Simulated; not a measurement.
**Computed properties of TlBiTe2 (R-3m)**

All numbers come from an electronic-structure code. The values are computed, non-magnetic, and not measurements.

Structure: TlBiTe2 (R-3m) from a database of computed structures, at its r2SCAN+rVV10 minimum. It is trigonal, R-3m (No. 166); a = 4.525 Å, c = 23.452 Å in the conventional setting, 34.66 Å³ an atom. Tl has 6 Te at 3.38 Å; Bi has 6 Te at 3.15 Å; Te has 3 Bi at 3.15 Å and 3 Tl at 3.38 Å.

```xyz
4
Lattice="2.2625 1.3063 7.8175 -2.2625 1.3063 7.8175 0.0000 -2.6125 7.8175" Properties=species:S:1:pos:R:3 pbc="T T T"
Tl    0.0000    0.0000   11.7262
Bi    0.0000    0.0000    0.0000
Te    0.0000    0.0000   17.4021
Te    0.0000    0.0000    6.0503
```

Band edges at fixed r2SCAN+rVV10 geometry:
```tsv
level	k mesh	gap (eV)	kind	edges	least direct gap (eV)
LDA	6×6×6	0.25	indirect	(1/3, 1/3, 0.461) → Γ	0.29
PBE+SOC	6×6×6	none (overlap 0.10)	–	–	–
r2SCAN	6×6×6	0.57	direct	Γ	0.57
r2SCANh	4×4×4	0.86	direct	Γ	0.86
HSE06	4×4×4	0.66	direct	Γ	0.66
HSE06+SOC	4×4×4	0.05	indirect	(1/3, 1/3, 0.461) → Γ	0.29
Hartree-Fock	4×4×4	4.59	direct	Γ	4.59
```
PBE+SOC, HSE06+SOC: smearing of 0.02 eV; the others have fixed occupations.
Wave cutoffs: 420 eV, 500 eV (r2SCAN, r2SCANh).
Points off the special ones are mesh points or PBE's searched band edges, reused at the other levels. PBE's own run along the path (0.36 eV) came before the search for the edges and missed one, so it isn't listed. Set aside, since their points miss a band edge that the other levels read or their mesh is too coarse: DDH-PBE0, PBE0. Gaps under 0.1 eV (HSE06+SOC) can't be told from a closed one: the bands may be in normal order or already inverted, which a gap's size doesn't show.

With HSE06 the gap is 0.66 eV and direct, at Γ. Spin-orbit coupling changes the HSE06 gap by -0.60 eV, to 0.05 eV, and turns it indirect.

Spin-orbit coupling changes the least gap by -0.61 eV, while at T the distance between the top filled and the lowest empty level goes from 2.24 to 1.04 eV: it reshapes the band edges, and can invert them, so it can't be left out. Direct and least gap lie within 0.04 eV at some levels, so the kind of gap isn't settled.

PBE (ground state on 6×6×6): ε∞: 28.55 along x and y, 25.51 along z. Born charges, averaged over directions: Tl +2.99, Bi +6.84, Te -4.91 e.

Only the levels marked +SOC include spin-orbit coupling.

Overlapping bands make a metal at that level, for which these meshes are coarse; small forces, stresses and energy differences are uncertain. A small overlap in a semilocal functional can be an artefact that a hybrid or GW lifts.

Time and hardware: 11 timed runs behind this (inputs of 4 atoms) took 4.7 s to 4.7 min of wall time each (median 61 s), on 2 threads of AMD EPYC 7R13 (Zen 3), plus one NVIDIA H100 GPU for 5 of the runs. Of these: LDA single point, 4.7 s on 2 threads; PBE band structure, 7 s on 2 threads; r2SCAN single point, 11 s on 2 threads; r2SCAN+rVV10 relaxation, 61 s on 2 threads; r2SCANh single point, 1.9 min on one NVIDIA H100 GPU, with 2 threads; HSE06 single point, 3 min on one NVIDIA H100 GPU, with 2 threads. The times give a sense of scale, and aren't a controlled comparison. The hosts were shared, so the times are rough. The program was a development build.
